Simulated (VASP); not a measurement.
Here is a VASP 6.6.1 calculation.

run.py

```python
from ase.calculators.vasp import Vasp
from ase.dft.bandgap import bandgap
from ase.spacegroup import crystal

atoms = crystal(
    ['Eu', 'O'],
    basis=[[0.0, 0.0, 0.0], [0.5, 0.0, 0.0]],
    spacegroup=225,
    setting=1,
    cellpar=[5.1439, 5.1439, 5.1439, 90.0, 90.0, 90.0],
    primitive_cell=True,
)
atoms.set_initial_magnetic_moments([7.0, 0.0])
calc = Vasp(
    directory='calc',
    xc='pbesol',
    pp='PBE',
    setups={'base': 'minimal'},
    prec='Accurate',
    encut=520,
    ediff=1e-06,
    ismear=0,
    sigma=0.1,
    lreal=False,
    lasph=True,
    nelm=100,
    algo='Normal',
    isif=2,
    lwave=False,
    lcharg=False,
    ispin=2,
    lorbit=11,
    lmaxmix=6,
    kpts=[9, 9, 9],
    gamma=True,
)
atoms.calc = calc

print('energy (eV):', atoms.get_potential_energy())
print('free energy (eV):', atoms.get_potential_energy(force_consistent=True))
print('forces (eV/A):')
print(atoms.get_forces())
print('stress (eV/A^3, Voigt):', atoms.get_stress())
print('Fermi level (eV):', calc.get_fermi_level())
print('moment (muB):', atoms.get_magnetic_moment())
print('site moments (muB):', atoms.get_magnetic_moments())
gap, top, bottom = bandgap(calc)
print('band gap (eV):', gap, 'from (spin, k, band)', top, 'to', bottom)
```

Potentials or basis: VASP PAW PBE potentials, release 64 (Eu, O).

The run is started by

```sh
$ python run.py
```

(1) What does it give for the site moments?

(2) Estimate the pressure.

(3) What does it give for the net moment?

(4) Predict the band gap on the k mesh.

## Answers

(1) Eu +6.59; O -0.10 μB.

(2) -9.3 GPa.

(3) 6.96 μB per cell.

(4) none (metal or under the smearing width).

Caveat: the PAW data sets were made with another functional, which shifts forces and pressure a little; spin-orbit coupling is left out, which moves the levels of the heavy elements; a cell with one magnetic atom can't hold antiferromagnetic order, which such compounds often take; without U or exact exchange the f levels are misplaced, which can close gaps and shift moments and volumes.

The gap isn't set beside the measured one, since this odd mesh misses points on the zone boundary.

Run time: the PBEsol single point behind this (2 atoms in its input) took 57 s (wall time) on one MPI rank of Intel Xeon Platinum 8488C (Sapphire Rapids). The host was shared with other jobs, which can slow a run.
